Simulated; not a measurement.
The system is SnS.

```
CELL_PARAMETERS angstrom
11.20000 0.00000 0.00000
0.00000 3.98700 0.00000
0.00000 0.00000 4.33400
ATOMIC_POSITIONS crystal
Sn 0.88060 0.75000 0.88020
Sn 0.61940 0.25000 0.38020
Sn 0.38060 0.75000 0.61980
Sn 0.11940 0.25000 0.11980
S 0.14920 0.75000 0.52070
S 0.35080 0.25000 0.02070
S 0.64920 0.75000 0.97930
S 0.85080 0.25000 0.47930
```

```yaml
Program: an electronic-structure code
Task: single point
Functional: PBE
Potentials_or_basis: all-electron LAPW, scalar-relativistic
Cutoff: 224 eV (chosen from the basis error)
Basis_error_allowed: 0.001 eV/atom
k_mesh: 3 × 7 × 6
Occupations: fermi-dirac, width 0.05 eV
Spin: no spin polarisation
```

On this cell: pressure 2.3 GPa; largest force 0.127 eV/Å; band gap on the k mesh 0.95 eV, indirect (least direct gap 1.02 eV).

The same run follows on a disturbed copy (atoms moved at random, drawn with an rms of 0.05 Å):

```
Sn S
1.0
    11.20000    0.00000    0.00000
     0.00000    3.98700    0.00000
     0.00000    0.00000    4.33400
Sn S
4 4
Direct
  0.87733 0.75044 0.87357
  0.61899 0.25581 0.37851
  0.38143 0.74607 0.62687
  0.11992 0.25227 0.11504
  0.15252 0.74190 0.52677
  0.34550 0.24503 0.01606
  0.64773 0.73995 0.96751
  0.85623 0.26062 0.48079
```

What changes?

The energy moves by +8.1 meV/atom; pressure 2.6 GPa; largest force 0.608 eV/Å; band gap on the k mesh 0.88 eV, indirect (least direct gap 1.02 eV).

Forces on the atoms (eV/Å):
```
Sn   0.372  0.109  0.272
Sn   0.120 -0.115 -0.005
Sn   0.082  0.002 -0.217
Sn  -0.447 -0.073  0.093
S   -0.201  0.105 -0.122
S    0.573 -0.012  0.202
S   -0.216  0.195  0.087
S   -0.283 -0.211 -0.310
```

Stress tensor (GPa, compression positive):
```
 3.14 -0.06 -0.14
-0.06  2.42  0.14
-0.14  0.14  2.30
```

Caveats: spin-orbit coupling is left out, which moves the levels of the heavy elements; an odd mesh through Γ misses points on the zone boundary, where band edges often lie.

Timing: of two timed runs behind this (PBE single point; inputs of 8 atoms), the shorter took 33 s of wall time and the longer 2.2 min, on 4 threads of Intel Xeon at 2.7 GHz. Launch command: `dft run input.yaml --threads 4 --pin off --max-ram 12288MiB --backend cpu --events-out ev --progress --plain --runs-dir out`. The hosts were shared with other jobs. The program was a development build.
